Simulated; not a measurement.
# Single point of LaAgSO

Wanted: energy, forces and, where spin is on, moments of LaAgSO in this cell. LaAgSO is taken in its deposited structure (space group P4/nmm), 8 atoms in the cell. Source: COD entry 2105344.

Computed with an electronic-structure code (DFT PBE, PAW, plane waves, scalar-relativistic, unless a step's input says otherwise).

1 further run of the same task is left out (it didn't finish).

### Step 1. The starting structure

It takes space group P4/nmm (No. 129, tetragonal). The conventional cell has a = 4.050 Å, b = 4.050 Å, c = 9.039 Å, α = 90.00°, β = 90.00°, γ = 90.00°. Ag (site symmetry -4m2) has 4 S at 2.67 Å and 4 Ag at 2.86 Å as nearest neighbours. O (site symmetry -4m2) is surrounded by 4 La at 2.37 Å. S (site symmetry 4mm) has 4 Ag at 2.67 Å as nearest neighbours. La (site symmetry 4mm) has 4 O at 2.37 Å as nearest neighbours.

Coordinates:

```cif
data_structure
_symmetry_space_group_name_H-M 'P4/nmm:1'
_symmetry_Int_Tables_number 129
_cell_length_a 4.0500
_cell_length_b 4.0500
_cell_length_c 9.0390
_cell_angle_alpha 90.000
_cell_angle_beta 90.000
_cell_angle_gamma 90.000
_cell_volume 148.26
loop_
_atom_site_label
_atom_site_type_symbol
_atom_site_symmetry_multiplicity
_atom_site_Wyckoff_symbol
_atom_site_fract_x
_atom_site_fract_y
_atom_site_fract_z
_atom_site_occupancy
Ag1 Ag 2 b 0.00000 0.00000 0.50000 1
O1 O 2 a 0.00000 0.00000 0.00000 1
S1 S 2 c 0.50000 0.00000 0.69290 1
La1 La 2 c 0.50000 0.00000 0.13560 1
```

In tables a label like La8 counts atoms in the order of input.yaml; a structure file may count by element.

The search for lower states is off throughout, and inputs that name a mixer don't switch to direct minimisation unless they say so. Spin polarisation is off.

### Step 2. The run, with iteration limit 5

Input file input.yaml:

```yaml
crystal:
  lattice:
    - [4.05, 0.0, 0.0]
    - [0.0, 4.05, 0.0]
    - [0.0, 0.0, 9.039]
  atoms:
    - { symbol: Ag, position: [0.0, 0.0, 0.5] }
    - { symbol: Ag, position: [0.5, 0.5, 0.5] }
    - { symbol: O, position: [0.0, 0.0, 0.0] }
    - { symbol: O, position: [0.5, 0.5, 0.0] }
    - { symbol: S, position: [0.5, 0.0, 0.6929] }
    - { symbol: S, position: [0.0, 0.5, 0.3071] }
    - { symbol: La, position: [0.5, 0.0, 0.1356] }
    - { symbol: La, position: [0.0, 0.5, 0.8644] }
hamiltonian:
  xc: pbe
  pseudopotentials: { kind: paw }
basis:
  ecutwfc: 420
kpoints:
  mp_grid: { grid: [5, 5, 3] }
scf:
  occupations: { method: fermi_dirac, width: 0.03 }
  lower_state_search: "off"
  max_iter: 5
output:
  forces: true
  stress: true
```

Standard output:

```text
Engine: dft, aarch64-unknown-linux-gnu
Pseudopotentials: kind: paw
Pseudopotential: Ag, paw, valence charge 19, recommended cutoff 420 eV (normal), Ag.paw
Pseudopotential: O, paw, valence charge 6, recommended cutoff 420 eV (normal), O.paw
Pseudopotential: S, paw, valence charge 6, recommended cutoff 420 eV (normal), S.paw
Pseudopotential: La, paw, valence charge 11, recommended cutoff 420 eV (normal), La.paw
Functional definition: PBE
  parameter kappa = 0.804
  parameter beta = 0.06672455060314922
  exchange = pbe_x(kappa = kappa, mu = beta*pi^2/3)
  correlation = pbe_c(beta = beta)
Crystal: 8 atoms, lattice volume = 148.262 Å³
Basis set: ecut = 420 eV, 2887 PW (Γ), exchange–correlation on 60×60×128 points (8 copies of the dense FFT grid, shifted against one another)
Bands: 50, of which v1, the nominal top of the filled ones, is band 42 counted from 1 (41 counted from 0)
Symmetry: 16 space group operations
Space group: P4/nmm (ITA 129), of the structure as read, at distance tolerance 5.3e-5 Å
k-points: 12 of 75
Non-local potential: Ag, projectors of the file, l = 0: 3, l = 1: 2, l = 2: 2, l = 3: 1
Non-local potential: O, projectors of the file, l = 0: 2, l = 1: 2, l = 2: 1
Non-local potential: S, projectors of the file, l = 0: 2, l = 1: 2, l = 2: 2
Non-local potential: La, projectors of the file, l = 0: 3, l = 1: 2, l = 2: 2, l = 3: 3
PAW form: soft (Blöchl's): semilocal exchange-correlation on the pseudo side does not see the compensation charge
PAW one-centre angular grid: Ag, 590 points (default); XC on 64 Gauss nodes
PAW one-centre angular grid: O, 110 points (default); XC on 64 Gauss nodes
PAW one-centre angular grid: S, 110 points (default); XC on 64 Gauss nodes
PAW one-centre angular grid: La, 590 points (default); XC on 64 Gauss nodes
Initial density: superposition of atomic densities (neutral atoms: chi_scale 0, normalization atom), corrected by the library's trained network
Initial wavefunctions: pseudopotential atomic-orbital guess
Functional: x = pbe(κ = 0.804, μ = 0.2195149727645171), c = pbe(β = 0.06672455060314922)
SCF iter   1: F=—  HF=-30631.282425 eV  |F-HF|=—  |Δ(HF+E_count)|=         —  Δρ=2.09e-3  dr2=2.92e-3  ethr=1.77e-3  ⟨swp⟩=7.7  Hψ=2373  notcnv=0
preconditioner: auto → Resta (q_TF=auto, 2.482 Å⁻¹)  ε∞=6.9  [insulator: Δε(μ)=1.373 eV  Ē_g=10.043 eV  σ=0.030 eV  W_gap=1.00  n_scr=38 (ndim 8)  ℏωp=24.4 eV  f_vac=0.000  D(μ)=0.00/eV (n_scr^D=0)  ε∞_Penn≈6.9]
SCF iter   2: F=—  HF=-30631.286968 eV  |F-HF|=—  |Δ(HF+E_count)|=   4.54e-3  Δρ=1.18e-3  dr2=1.16e-3  ethr=3.47e-6  ⟨swp⟩=2.5  Hψ=1250  notcnv=0  defer=20
SCF iter   3: F=—  HF=-30631.287561 eV  |F-HF|=—  |Δ(HF+E_count)|=   5.93e-4  Δρ=5.81e-4  dr2=2.73e-4  ethr=1.38e-6  ⟨swp⟩=1.7  Hψ=1436  notcnv=0
automatic band count: iteration 3 solves 48 bands in place of 50: the levels show a gap, and the empty bands left out lie too high to hold charge; the band table lists the bands solved (type scf.n_extra_bands for more)
SCF iter   4: F=—  HF=-30631.287863 eV  |F-HF|=—  |Δ(HF+E_count)|=   3.02e-4  Δρ=2.26e-4  dr2=6.61e-5  ethr=3.24e-7  ⟨swp⟩=1.3  Hψ=1568  notcnv=0
SCF iter   5: F=—  HF=-30631.287839 eV  |F-HF|=—  |Δ(HF+E_count)|=   2.41e-5  Δρ=6.77e-5  dr2=9.31e-6  ethr=7.87e-8  ⟨swp⟩=1.0  Hψ=1988  notcnv=0
automatic band count: iteration 5 solves 50 bands in place of 48: the SCF can't look for a level among the bands left out, or has no iteration left to take one in, so it keeps every band
Error: did not converge after 5 iterations: dr2 = 9.31e-6 (threshold 1.00e-7), under the density mixer `msr1`, which `scf.mixing.algorithm: auto` chose by the deck's other keys (type `scf.mixing.algorithm: msr1` to keep it); raise `scf.max_iter`, which need not help a stalled SCF, or adjust the mixing (`scf.mixing`) or, under a smearing, its width (`scf.occupations.width`, in either direction: another width is another result); this SCF holds its density and magnetisation to the symmetry operations that it keeps, and cannot end on a state that breaks one of them: if the state sought breaks one, re-run with `crystal.symmetry.detect: false`, without `crystal.symmetry.time_reversal: true`, on a non-collinear deck whose state breaks time reversal, with `crystal.symmetry.time_reversal: false` beside it (there exact exchange or a DFT+U term alone can polarise the run; a magnetic state wants starting moments), where the deck allows it (that run may end on another state, and need not converge either); this run sums exchange and correlation on more points than the dense box has (`basis.xc_grid`), where a deck that converges on the dense box may not converge: try another level (where the key is left out runs that use forces, runs that use the stress, dielectric runs by a finite field, finite-displacement phonons, runs of phonons.displacement_patterns under a GGA or a meta-GGA, phonons by method: dfpt, dielectric runs by the response, runs on support functions, runs on PAW files under a meta-GGA or a hybrid on one, runs at kind: all_electron or under a hybrid on a GGA, runs under a text's formulas of a gradient, and runs on PAW files that evaluate rPW86 or Becke's exchange or LYP's correlation can take a finer level, which can go by the root key accuracy; a number is taken as typed), or, where it is served, `1`, the dense box, on which forces and the stress change with where the atoms sit on the grid; a lower level also moves a field's Born charges, by the response (dielectric, § Limitations, in the input reference) or by a finite field; under a meta-GGA, try another mixer (`scf.mixing.algorithm: anderson` or `broyden`); mind that the stability of the state on which such a run converges can go unchecked at the default of `scf.lower_state_search`; see `basis.xc_grid`, Limitations — the other mixer that `auto` picks from is left to try (`scf.mixing.algorithm: broyden`); it can need more iterations, either can converge an SCF that the other leaves open, and the two can end on different states; the input reference at `scf.mixing.algorithm` says more, and from which start to try it
```

Run time: 2.9 s. Hardware: 2 threads of an Arm CPU, shared host; peak memory 0.45 GiB.

```json
{"iteration": "1", "Harris–Foulkes energy + 30632 (eV)": "0.7176", "density residual (eV)": "2.92e-03"}
{"iteration": "2", "Harris–Foulkes energy + 30632 (eV)": "0.7130", "density residual (eV)": "1.16e-03"}
{"iteration": "3", "Harris–Foulkes energy + 30632 (eV)": "0.7124", "density residual (eV)": "2.73e-04"}
{"iteration": "4", "Harris–Foulkes energy + 30632 (eV)": "0.7121", "density residual (eV)": "6.61e-05"}
{"iteration": "5", "Harris–Foulkes energy + 30632 (eV)": "0.7122", "density residual (eV)": "9.31e-06"}
```

### Step 3. What went wrong

The run came close but did not meet all its tests within the limit, so the program gives no result. The run is cut off after 5 iterations, too early to settle (residual 2.9e-03 eV at the start, 9.3e-06 eV at the end).

Changes to try, each on the first input: iteration limit raised to 200; a switch to direct minimisation allowed after 20 iterations, with a limit of 100; back to the default settings.

### Step 4. Iteration limit raised to 200

Edit input.yaml of step 2 so:

```diff
@@ -24,3 +24,3 @@
   lower_state_search: "off"
-  max_iter: 5
+  max_iter: 200
 output:
```

Standard output:

```text
[... 29 lines as in an earlier run ...]
SCF iter   1: F=—  HF=-30631.282425 eV  |F-HF|=—  |Δ(HF+E_count)|=         —  Δρ=2.09e-3  dr2=2.92e-3  ethr=1.77e-3  ⟨swp⟩=7.7  Hψ=2373  notcnv=0
[... 1 line as in an earlier run ...]
SCF iter   2: F=—  HF=-30631.286968 eV  |F-HF|=—  |Δ(HF+E_count)|=   4.54e-3  Δρ=1.18e-3  dr2=1.16e-3  ethr=3.47e-6  ⟨swp⟩=2.5  Hψ=1250  notcnv=0  defer=20
SCF iter   3: F=—  HF=-30631.287561 eV  |F-HF|=—  |Δ(HF+E_count)|=   5.93e-4  Δρ=5.81e-4  dr2=2.73e-4  ethr=1.38e-6  ⟨swp⟩=2.0  Hψ=798  notcnv=0  defer=8
[... 1 line as in an earlier run ...]
SCF iter   4: F=—  HF=-30631.287849 eV  |F-HF|=—  |Δ(HF+E_count)|=   2.88e-4  Δρ=2.26e-4  dr2=6.62e-5  ethr=3.24e-7  ⟨swp⟩=2.1  Hψ=940  notcnv=0  defer=8
SCF iter   5: F=—  HF=-30631.287839 eV  |F-HF|=—  |Δ(HF+E_count)|=   1.03e-5  Δρ=6.78e-5  dr2=9.28e-6  ethr=7.88e-8  ⟨swp⟩=2.0  Hψ=930  notcnv=0  defer=8
SCF iter   6: F=—  HF=-30631.287842 eV  |F-HF|=—  |Δ(HF+E_count)|=   3.49e-6  Δρ=4.11e-5  dr2=2.52e-6  ethr=1.11e-8  ⟨swp⟩=2.1  Hψ=823  notcnv=0  defer=8
SCF iter   7: F=—  HF=-30631.287842 eV  |F-HF|=—  |Δ(HF+E_count)|=   1.00e-7  Δρ=8.60e-6  dr2=1.95e-7  ethr=3.00e-9  ⟨swp⟩=2.0  Hψ=1036  notcnv=0  defer=8
SCF iter   8: F=-30631.287842 eV  HF=-30631.287842 eV  |F-HF|=1.86e-9  |Δ(HF+E_count)|=   3.51e-8  Δρ=1.88e-6  dr2=1.07e-8  ethr=1.19e-10  ⟨swp⟩=4.2  Hψ=2138  notcnv=0
SCF 1 converged in 8 iterations: F = -30631.287842 eV  dr2 = 1.07e-8
SCF converged after 8 iterations
Free energy (F): -30631.287842 eV
Harris-Foulkes:  -30631.287842 eV  (|F-HF|=1.86e-9)
Internal energy: -30631.287842 eV  (E = F + TS)
E sigma→0 (E₀):  -30631.287842 eV
Fermi energy:    11.878352 eV
--- Per-component energies (eV) ---
  E_band       = -627.777071
  E_kinetic    = 2008.001172
  E_local      = -8705.034966  (includes V_loc(G=0)·N_el)
  E_nonlocal   = 508.384420
  E_hartree    = 3864.510606
  E_xc         = -992.786464
  E_vxc        = -1131.557817  (∫ρ·V_xc dr)
  E_paw        = -20157.430817  (= ΣΔE_a)
  E_vpaw       = -1036.600981  (= ΣTr[D̂ρ^β])
  E_aug_tail   = 0.005497  (compensation charges beyond the density's cutoff)
  E_ewald      = -7156.937291
  E_smearing   = -0.000000  (= −TS)
  E_closure    = -0.000000  (closes the sum)
  Σ components = -30631.287842   (vs F -30631.287842, Δ=0.00e0)
--- Forces (eV/Å), atoms counted from 1 ---
  atom   1  Ag    -0.00000000     0.00000000     0.00000000
  atom   2  Ag     0.00000000     0.00000000    -0.00000000
  atom   3  O     -0.00000000     0.00000000     0.00000000
  atom   4  O      0.00000000     0.00000000     0.00000000
  atom   5  S     -0.00000000     0.00000000     0.06468587
  atom   6  S      0.00000000     0.00000000    -0.06468587
  atom   7  La    -0.00000000     0.00000000     0.27102158
  atom   8  La     0.00000000     0.00000000    -0.27102158
  max |Σ_I F_I| component: 1.11e-16 eV/Å
--- Stress (GPa, compression-positive) ---
        2.811605       0.000000      -0.000000
        0.000000       2.811605       0.000000
       -0.000000       0.000000       2.119888
  P = ⅓ Tr σ = 2.5810 GPa (25.810 kbar)
```

Wall time 3.9 s (2 threads of an Arm CPU, shared host); peak memory 0.47 GiB.

This works: 8 iterations, with a gap of 1.38 eV on the k-mesh.

### Step 5. A switch to direct minimisation allowed after 20 iterations, with a limit of 100

Edit input.yaml of step 2 so:

```diff
@@ -24,3 +24,4 @@
   lower_state_search: "off"
-  max_iter: 5
+  max_iter: 100
+  convergence: { dm_fallback: { after: 20 } }
 output:
```

Standard output:

```text
[... 13 lines as in an earlier run ...]
Bands: 51, of which v1, the nominal top of the filled ones, is band 42 counted from 1 (41 counted from 0)
[... 15 lines as in an earlier run ...]
SCF iter   1: F=—  HF=-30631.282584 eV  |F-HF|=—  |Δ(HF+E_count)|=         —  Δρ=2.09e-3  dr2=2.89e-3  ethr=1.77e-3  ⟨swp⟩=7.5  Hψ=2398  notcnv=0
preconditioner: auto → Resta (q_TF=auto, 2.482 Å⁻¹)  ε∞=6.8  [insulator: Δε(μ)=1.373 eV  Ē_g=10.092 eV  σ=0.030 eV  W_gap=1.00  n_scr=38 (ndim 8)  ℏωp=24.4 eV  f_vac=0.000  D(μ)=0.00/eV (n_scr^D=0)  ε∞_Penn≈6.8]
SCF iter   2: F=—  HF=-30631.286965 eV  |F-HF|=—  |Δ(HF+E_count)|=   4.38e-3  Δρ=1.18e-3  dr2=1.13e-3  ethr=3.44e-6  ⟨swp⟩=2.6  Hψ=1263  notcnv=0  defer=16
SCF iter   3: F=—  HF=-30631.287586 eV  |F-HF|=—  |Δ(HF+E_count)|=   6.21e-4  Δρ=5.71e-4  dr2=2.60e-4  ethr=1.35e-6  ⟨swp⟩=2.0  Hψ=806  notcnv=0  defer=4
automatic band count: iteration 3 solves 48 bands in place of 51: the levels show a gap, and the empty bands left out lie too high to hold charge; the band table lists the bands solved (type scf.n_extra_bands for more)
SCF iter   4: F=—  HF=-30631.287856 eV  |F-HF|=—  |Δ(HF+E_count)|=   2.70e-4  Δρ=2.69e-4  dr2=7.85e-5  ethr=3.09e-7  ⟨swp⟩=2.0  Hψ=929  notcnv=0  defer=4
SCF iter   5: F=—  HF=-30631.287838 eV  |F-HF|=—  |Δ(HF+E_count)|=   1.79e-5  Δρ=6.63e-5  dr2=8.90e-6  ethr=9.35e-8  ⟨swp⟩=2.0  Hψ=936  notcnv=0  defer=4
SCF iter   6: F=—  HF=-30631.287842 eV  |F-HF|=—  |Δ(HF+E_count)|=   4.00e-6  Δρ=4.24e-5  dr2=2.69e-6  ethr=1.06e-8  ⟨swp⟩=2.1  Hψ=821  notcnv=0  defer=4
SCF iter   7: F=—  HF=-30631.287842 eV  |F-HF|=—  |Δ(HF+E_count)|=   1.87e-7  Δρ=9.36e-6  dr2=2.68e-7  ethr=3.20e-9  ⟨swp⟩=2.1  Hψ=905  notcnv=0  defer=4
SCF iter   8: F=-30631.287842 eV  HF=-30631.287842 eV  |F-HF|=3.90e-9  |Δ(HF+E_count)|=   1.74e-8  Δρ=1.94e-6  dr2=1.39e-8  ethr=1.19e-10  ⟨swp⟩=10.5  Hψ=2532  notcnv=0
SCF 1 converged in 8 iterations: F = -30631.287842 eV  dr2 = 1.39e-8
SCF converged after 8 iterations
Free energy (F): -30631.287842 eV
Harris-Foulkes:  -30631.287842 eV  (|F-HF|=3.90e-9)
Internal energy: -30631.287842 eV  (E = F + TS)
E sigma→0 (E₀):  -30631.287842 eV
Fermi energy:    11.878350 eV
[... 35 lines left out: energy terms, forces, stress, bands ...]
```

Run time: 5 s. Hardware: 2 threads of an Arm CPU, shared host; peak memory 0.48 GiB.

The run closes after 8 iterations, with a gap of 1.38 eV on the k-mesh. The switch to direct minimisation never came, so the higher limit alone did it. Against step 4: the same free energy.

### Step 6. Back to the default settings

Edit input.yaml of step 2 so:

```diff
@@ -24,3 +24,2 @@
   lower_state_search: "off"
-  max_iter: 5
 output:
```

Its history (converged in 8 iterations):

| iteration | Harris–Foulkes energy + 30632 (eV) | density residual (eV) |
| --- | --- | --- |
| 1 | 0.7176 | 2.92e-03 |
| 2 | 0.7130 | 1.16e-03 |
| 3 | 0.7124 | 2.73e-04 |
| 4 | 0.7122 | 6.62e-05 |
| 5 | 0.7122 | 9.28e-06 |
| 6 | 0.7122 | 2.52e-06 |
| 7 | 0.7122 | 1.95e-07 |
| 8 | 0.7122 | 1.07e-08 |

Wall time 3.9 s (2 threads of an Arm CPU, shared host); peak memory 0.47 GiB.

The run closes after 8 iterations, with a gap of 1.38 eV on the k-mesh. Against step 4: the same free energy.

### Step 7. The histories together

Decimal logarithm of the largest residual (eV) by iteration, counted through all cycles of a run:

| iteration | step 2 | step 4 | step 5 | step 6 |
| --- | --- | --- | --- | --- |
| 1 | -2.5 | -2.5 | -2.5 | -2.5 |
| 2 | -2.9 | -2.9 | -2.9 | -2.9 |
| 3 | -3.6 | -3.6 | -3.6 | -3.6 |
| 4 | -4.2 | -4.2 | -4.1 | -4.2 |
| 5 | -5.0 | -5.0 | -5.1 | -5.0 |
| 6 | - | -5.6 | -5.6 | -5.6 |
| 7 | - | -6.7 | -6.6 | -6.7 |
| 8 | - | -8.0 | -7.9 | -8.0 |

### Step 8. Results

```
                                                                                quantity                             value
                                                                               first try  not converged after 5 iterations
                                                   step 4: iteration limit raised to 200         converged in 8 iterations
step 5: a switch to direct minimisation allowed after 20 iterations, with a limit of 100         converged in 8 iterations
                                                            step 6: the default settings         converged in 8 iterations
                                                                 state reached in step 4    a gap of 1.38 eV on the k-mesh
                                                                     largest force there                        0.271 eV/Å
```

**Reading.** The iteration limit is simply too low. The run converges under 3 of the 3 changes tried; with “iteration limit raised to 200” it takes 8 iterations.

The gaps are Kohn-Sham values of a semilocal functional, not quasiparticle or optical gaps. Such gaps usually fall short of the measured ones.
